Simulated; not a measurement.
Crystal: YNiC2.

```
CELL_PARAMETERS angstrom
3.61052 0.00000 0.00000
0.00000 2.24280 2.99123
0.00000 -2.24280 2.99123
ATOMIC_POSITIONS crystal
Y 0.00000 0.00314 0.00314
Ni 0.50000 0.61343 0.61343
C 0.50000 0.15059 0.45584
C 0.50000 0.45584 0.15059
```

The cell is a database's computed one.

Base run:

| Item | Value |
| --- | --- |
| Program | unnamed code |
| Functional | LDA |
| Potentials or basis | built-in PAW |
| Cutoff | 420 eV |
| Density cutoff | 1680 eV |
| k mesh | 5 × 6 × 6 |
| Occupations | fermi-dirac, width 0.05 eV |
| Spin | non-collinear spin, ferromagnetic start, spin-orbit coupling |
| Starting moments | [[0.0, 0.0, 0.0], [0.0, 0.0, 1.0], [0.0, 0.0, 0.0], [0.0, 0.0, 0.0]] μB |

Its results: band gap on the k mesh none (metal or under the smearing width); pressure -8.4 GPa; net moment 0.00 μB per cell; largest force 0.173 eV/Å.

Problem. The run is repeated on the same cell with these changes: functional from LDA to PBEsol; moments at the start from [0.0, 0.0, 0.0, 0.0, 0.0, 1.0, 0.0, 0.0, to [0.0, 0.0, 0.0, 1.0, 0.0, 0.0, 0.0, 0.0,. What comes out?

Solution. Band gap on the k mesh none (metal or under the smearing width); pressure -3.6 GPa; net moment 0.00 μB per cell; largest force 0.113 eV/Å.

Caveats: the PAW data sets come from PBE, with cores solved anew for the run's functional, which leaves a small shift of forces and pressure.

Not every run made on this cell is shown here.

Wall times with 4 atoms in the input: LDA band structure with spin-orbit coupling, 40 s on 2 threads of Intel Xeon Platinum 8488C (Sapphire Rapids); PBEsol band structure with spin-orbit coupling, 68 s on 2 threads of Intel Xeon Platinum 8259CL (Skylake/Cascade Lake). Each time covers all that its run computed. The hosts were shared, so the times are rough. The program was a development build.
